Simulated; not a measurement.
Ge:

```xyz
2
Lattice="-2.5745 2.5745 1.3974 2.5745 -2.5745 1.3974 2.5745 2.5745 -1.3974" Properties=species:S:1:pos:R:3 pbc="T T T"
Ge    0.0000    0.0000    1.3974
Ge    2.5745    0.0000    0.6987
```

This isn't the form of Ge at room conditions, which is diamond.

* Program: an electronic-structure code
* Task: relaxation of cell and atoms
* Functional: RPBE
* Dispersion: D3(BJ)
* Potentials or basis: built-in PAW
* Cutoff: 420 eV (not typed: the program's choice for these potentials)
* k mesh: 11 × 11 × 11
* Occupations: fermi-dirac, width 0.05 eV
* Spin: no spin polarisation

At the start: volume 18.52 Å³/atom.

Problem. How do energy, volume and symmetry change on relaxing?

Solution. It ends after 5 steps and the volume is 15.66 Å³/atom (-15.5 %); space group I4_1/amd (No. 141, to 0.05 Å).

Step by step:
| step | energy change (eV) | largest force (eV/Å) | volume (Å³) |
| --- | --- | --- | --- |
| 1 | 0.0000 | 0.0000 | 37.05 |
| 2 | -0.2807 | 0.0000 | 32.47 |
| 3 | -0.2943 | 0.0000 | 30.88 |
| 4 | -0.2967 | 0.0000 | 31.32 |
| 5 | -0.2953 | 0.0000 | 31.32 |

Final structure:
```
Ge
1.0
    -2.43808    2.43808    1.31712
     2.43808   -2.43808    1.31712
     2.43808    2.43808   -1.31712
Ge
2
Direct
  0.50000 0.50000 0.00000
  0.25000 0.75000 0.50000
```

Caveat: the volume moved by over 15 %; the plane-wave basis is chosen anew once the cell has moved, so the energies of steps on either side of that aren't comparable; the PAW data sets come from PBE, with cores solved anew for the run's functional, which leaves a small shift of forces and pressure.

The RPBE+D3(BJ) cell relaxation behind this (2 atoms in its input) took 18 s (wall time) on 2 threads of Intel Xeon at 2.5 GHz (Skylake/Cascade Lake), with a peak memory of 0.4 GiB. The command was `dft run input.yaml --threads 2 --pin off --max-ram 5632MiB --backend cpu --events-out ev --progress --plain --runs-dir out`. The host was shared, so the time is rough. The program was a development build.
